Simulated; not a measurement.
Zone-centre modes in CsI

Theory: DFT PBE, scalar-relativistic, plane waves, PAW. Settings: plane waves to 420 eV, k-mesh 4×6×2 (Γ-centred), Gaussian smearing 0.05 eV. No spin polarisation.

Zero of the scan (relaxed at this level; this form isn't the usual structure):

```
Cs I
1.0
     6.14098    0.00000    0.00000
     0.00000    4.94345    0.00000
     0.00000    0.00000   14.55211
Cs I
4 4
Cartesian
  1.5355 1.2359 12.6022
  4.6060 1.2359 9.2260
  4.6055 3.7076 1.9499
  1.5350 3.7076 5.3261
  4.6055 1.2359 5.3469
  1.5350 1.2359 1.9291
  1.5355 3.7076 9.2052
  4.6060 3.7076 12.6230
```

Harmonic modes by finite displacements of 0.02 Å, without the LO–TO term.

Question: At this geometry, is the structure stable against these modes?

Answer: Barely, if at all: no mode is imaginary beyond 10 cm⁻¹, but one beside the three translations lies at 9 cm⁻¹, within the noise of such a run.

Question: List the wavenumbers in cm⁻¹.

Answer: 0, 0, 0, 9, 11, 15, 19, 30, 34, 34, 40, 44, 45, 46, 46, 49, 49, 54, 55, 57, 58, 61, 62, 68.

Cost: 1 run of about 5.5 core-minutes, on Intel Xeon Platinum 8259CL (Skylake/Cascade Lake) (shared hosts).